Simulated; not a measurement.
HCN on a (110) slab of ZrO2 (Fm-3m (No. 225)), 4 planes, outer planes ZrO2 (top) and ZrO2 (bottom), 1 a cell of 36.6 Å², relaxed and still whole (its atoms last):

```
CELL_PARAMETERS angstrom
7.19490 0.00000 0.00000
0.00000 5.08756 0.00000
0.00000 0.00000 23.53098
ATOMIC_POSITIONS crystal
Zr 0.25000 0.50000 0.33998
Zr 0.75000 0.50000 0.33998
O 0.50000 0.75000 0.33998
O 0.00000 0.75000 0.33998
O 0.50000 0.25000 0.33998
O 0.00000 0.25000 0.33998
Zr 0.50000 0.00000 0.41642
Zr 0.00000 0.00000 0.41642
O 0.75000 0.25000 0.41642
O 0.25000 0.25000 0.41642
O 0.75000 0.75000 0.41642
O 0.25000 0.75000 0.41642
Zr 0.74857 0.49987 0.49977
Zr 0.25094 0.50276 0.50043
O 0.00317 0.74700 0.49142
O 0.49763 0.75301 0.49643
O 0.99547 0.25125 0.49588
O 0.50289 0.25536 0.49374
Zr 0.00199 0.98979 0.56115
Zr 0.49513 0.01054 0.56435
O 0.25676 0.24249 0.57161
O 0.73743 0.24275 0.57686
O 0.23677 0.75582 0.57162
O 0.76561 0.75513 0.56859
C 0.59754 0.64604 0.65723
N 0.51756 0.84058 0.66602
H 0.66605 0.46337 0.64313
```

Method: DFT PBE+D3(BJ), scalar-relativistic, plane waves, PAW. Settings: cutoff 420 eV, Γ-centred mesh 2×3×1 on the computed 27-atom cell, Gaussian smearing of 0.05 eV; no spin polarisation. The cell repeats along c with a dipole correction in the vacuum.

It binds with 0.78 eV a molecule against the clean slab and the free molecule (no zero-point or thermal terms); its shortest contact is H–O 1.99 Å. Take first-order desorption with no barrier to adsorption, no reaction on the face and an assumed prefactor of 10^13 s⁻¹.

(1) How long does a molecule stay at 573 K?

(2) Where does its peak lie in a desorption experiment heated at 2 K/s?

(3) Is this physisorption or chemisorption?

The molecule may also break up before it leaves, which wasn't tried.

Results:

(1) τ = ν⁻¹·exp(E/k_BT) with k_BT = 0.0494 eV: E/k_BT = 15.8, so τ ≈ 7×10^-7 s. At about one hit a site a second (10⁻⁶ mbar) the coverage is near τ × 1 s⁻¹, so a layer needs roughly 1×10^0 mbar.

(2) The peak obeys E/(k_B·T_p²) = (ν/β)·exp(−E/k_BT_p). Solving gives T_p ≈ 288 K (E/k_BT_p = 31.5). An error of 0.1 eV in E moves it by about 37 K, and larger molecules have larger prefactors, which lowers it.

(3) The tightest contact, N–Zr 2.55 Å, is 1.04 times the sum of covalent radii, and deformation and lateral interaction add up to +0.07 eV. This is chemisorption.

The reference crystal is the fluorite-type form of ZrO2, which isn't its usual structure.

Wall time of the runs, where recorded: PBE+D3(BJ) cell relaxation (3 atoms), 1.8 s; PBE+D3(BJ) single point (3 runs, 3 to 27 atoms), 1.4 to 18 s each; PBE+D3(BJ) relaxation (5 runs, 3 to 27 atoms), 8.6 s to 9.2 min each. They ran on 4 threads of Arm Neoverse V2 or Intel Xeon 6975P-C (Granite Rapids). Launch command of the longest: `dft run input.yaml --threads 4 --pin off --max-ram 10240MiB --backend cpu --events-out ev --progress --plain --runs-dir out`. The times give a sense of scale, and aren't a controlled comparison. The hosts were shared with other jobs. The program was a development build.
